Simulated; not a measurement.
# SnSb: strain energy, fitted

SnSb, Fm-3m, a = 6.086 Å. The structure is a COD entry; whether it is the stable form wasn't checked. The program: PBEsol, PAW, 420 eV, Γ-centred 9×9×4 mesh on 6 atoms, Gaussian smearing 0.10 eV; no spin polarisation. Series: shear of c along a, cell held, atoms fixed by symmetry; x is the strain in per cent (engineering shear). The axes a, b, c are those of the computed cell (4.302, 4.302, 10.547 Å), along [1 0 1], [0 1 -1], [-1 1 1] of the cell named above. y is the free energy over the unstrained cell, V0 = 28.179 Å³/atom. Symmetry makes y even in x.

| x (%) | y (meV/atom) |
| --- | --- |
| 0.0 | 0.00 |
| 1.5 | 0.81 |
| 3.0 | 3.22 |
| 4.5 | 7.09 |
| 6.0 | 12.51 |
| 9.0 | ? |

Problem. Fit y = c2 x² + c4 x⁴ to the other rows, turn c2 into a modulus, and predict the missing energy.

Solution. Least squares on the rows shown. y = 0.35664 x² − 0.00025866 x⁴. In eV per unit strain² c2 is 3.566; this is the shear stiffness (E = ½ C V0 γ²): 2 × 3.566 × 160.2 / (28.179) = 41 GPa. At x = 9.0 the fit asked for gives 27.19 meV/atom. The run gave 28.67 meV/atom, so the fit is 1.48 meV/atom too low, 5.2 % of the span of the series, against an rms of 0.02 meV/atom on the fitted rows. The row lies outside the fitted range. With a term in x⁶ added, a fit to the same known rows predicts 31.33 meV/atom, which misses by about as much or more on the other side: the known rows don't fix the higher terms.

Timing: 6 of the runs behind this (PBEsol single point; inputs of 6 atoms) took 41 to 56 s of wall time each (median 53 s), on one thread (processor not recorded). Launch command: `dft run input.yaml --threads 1 --pin off --max-ram 1331MiB --backend cpu --events-out ev --progress --plain --runs-dir out`. The program was a development build.
